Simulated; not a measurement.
# Li2O: energy along a strain

Li2O, Fm-3m, a = 4.619 Å (as given, not relaxed at this level: 0.4 GPa). The program: PBE, PAW, 420 eV, Γ-centred 8×8×8 mesh on 3 atoms, Gaussian smearing 0.05 eV; no spin polarisation. Cell vectors (Å): 0.000 2.309 2.309; 2.309 0.000 2.309; 2.309 2.309 0.000. The cell is strained by x per cent times the pattern (0 0 0 1 0 0) in the order xx yy zz yz xz xy (engineering shears), with fractional coordinates held. y is the free energy over the start, V0 = 8.212 Å³/atom. Symmetry makes y even in x. Points with a strain past 8.5 % were computed too (2) and aren't used here.

| x (%) | y (meV/atom) |
| --- | --- |
| -5.00 | 3.64 |
| 0.00 | 0.00 |
| 1.25 | 0.25 |
| 2.50 | 0.94 |
| 3.75 | 2.06 |
| 6.25 | 5.69 |
| 7.50 | ? |

Fit y = c2 x² + c4 x⁴ to the other rows, get the stiffness along the pattern, and predict the missing energy.

Least squares on the rows shown. y = 0.1473 x² − 4.427×10⁻⁵ x⁴. The clamped-ion stiffness p·C·p = 2 × 1.473 eV × 160.2 / 8.212 Å³ = 57 GPa, which is C44 in these axes (second derivative at the start, which stands under stress). At x = 7.50 the fit asked for gives 8.15 meV/atom. The run gave 8.20 meV/atom, so the fit is 0.05 meV/atom too low, a small miss on the scale of the series.

Timing: 9 of the runs behind this (PBE single point; inputs of 3 atoms) needed 0.75 to 2.8 s of wall time each (median 2 s), on one thread of Arm Neoverse V1. Launch command: `dft run input.yaml --threads 1 --pin off --max-ram 2560MiB --backend cpu --events-out ev --progress --plain --runs-dir out`. The hosts were shared, and the program was a development build.
